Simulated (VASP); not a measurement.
Runs of VASP 6.6.1 on CsI. Symmetry: Fm-3m, No. 225, cubic system. Conventional cell: a = 7.810 Å, b = 7.810 Å, c = 7.810 Å, α = 90.00°, β = 90.00°, γ = 90.00°. Cs (site symmetry m-3m) has 6 I at 3.91 Å as nearest neighbours. Around I (site symmetry m-3m) lie 6 Cs at 3.91 Å. The cell comes from a database or a generator and needn't be the stable form of this composition.

```csv
task,cell,cutoff (eV),smearing,gap on the mesh (eV),pressure (GPa),relaxed volume (Å³/atom)
relaxation of cell and atoms,relaxed,600,gaussian 0.02 eV,3.89,0.0,(a)
relaxation of cell and atoms,relaxed from: cell and atoms relaxed tightly for response,600,gaussian 0.01 eV,3.89,0.0,55.89
single point,cell and atoms relaxed tightly for response,520,gaussian 0.01 eV,3.90,0.0,-
single point,"Fm-3m, 55.69 Å³/atom",520,gaussian 0.02 eV,3.90,0.0,-
```

Alike in all rows: level PBEsol; potentials or basis VASP PAW PBE potentials, release 64 (Cs_sv, I); no spin polarisation; k mesh 6 × 6 × 6.

Question: Fill in the values left out.

Answer: (a) 55.86.

Caveats: the PAW data sets were made with another functional, which shifts forces and pressure a little; spin-orbit coupling is left out, which moves the levels of the heavy elements.

A k mesh can miss the band edges, and the runs leave out spin-orbit coupling on Cs, I.

Wall time of the runs with 2 atoms in the input: PBEsol single point (2 runs), 33 to 52 s each; PBEsol cell relaxation (2 runs), 2.7 to 3 min each. They ran on one MPI rank of Intel Xeon Platinum 8259CL (Skylake/Cascade Lake). Launch command: `mpirun -np 1 vasp_std > vasp.out`. Each time covers all that its run computed. The hosts were shared, so the times are rough.
